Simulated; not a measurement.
## Al2Ru under changes of volume

One of the cells (13.706 Å³/atom); the others are scaled copies at fixed shape and fractional positions:

```
CELL_PARAMETERS angstrom
-1.56042 1.56042 4.22181
1.56042 -1.56042 4.22181
1.56042 1.56042 -4.22181
ATOMIC_POSITIONS crystal
Ru 0.00000 0.00000 0.00000
Al 0.34080 0.34080 0.00000
Al 0.65920 0.65920 0.00000
```

The cell comes from a database or a generator and needn't be the stable form of this composition.

```yaml
Program: an electronic-structure code
Functional: r2SCAN
Potentials_or_basis: all-electron LAPW, scalar-relativistic
Cutoff: 223 eV (chosen from the basis error)
Basis_error_allowed: 0.002 eV/atom
k_mesh: 12 × 12 × 12
Occupations: fermi-dirac, width 0.05 eV
Spin: no spin polarisation
```

| volume (Å³/atom) | energy over the lowest point (meV/atom) | pressure (GPa) | largest force (eV/Å) |
| --- | --- | --- | --- |
| 12.884 | 33.37 | 13.5 | 0.203 |
| 13.158 | 14.56 | 8.6 | 0.124 |
| 13.432 | 3.70 | 4.2 | 0.050 |
| 13.706 | 0.00 | 0.2 | 0.018 |
| 13.980 | ? | ? | ? |
| 14.255 | 11.26 | -6.5 | 0.139 |
| 14.529 | 25.00 | -9.4 | 0.193 |

What does the run at 13.980 Å³/atom give?

Energy over the lowest point 2.74 meV/atom; pressure -3.3 GPa; largest force 0.081 eV/Å.

Worked out: A Birch-Murnaghan fit of order 3 (a polynomial in V^(-2/3)) to the other rows has its minimum at 13.72 Å³/atom with B0 = V·E''(V) = 187 GPa and B' = 4.3 at fixed shape and positions, which overstates the stiffness. It gives 2.72 meV/atom at 13.980 Å³/atom, against the run's 2.74, and -dE/dV = -3.3 GPa, against -3.3.

Energies are extrapolated to zero smearing.

Time and hardware: 7 timed runs behind this (r2SCAN single point; inputs of 3 atoms) took 20 to 22 s of wall time each (median 20 s), on 2 threads of Arm Neoverse V2. Launch command: `dft run input.yaml --threads 2 --pin off --max-ram 8192MiB --backend cpu --events-out ev --progress --plain --runs-dir out`. The hosts were shared, so the times are rough. The program was a development build.
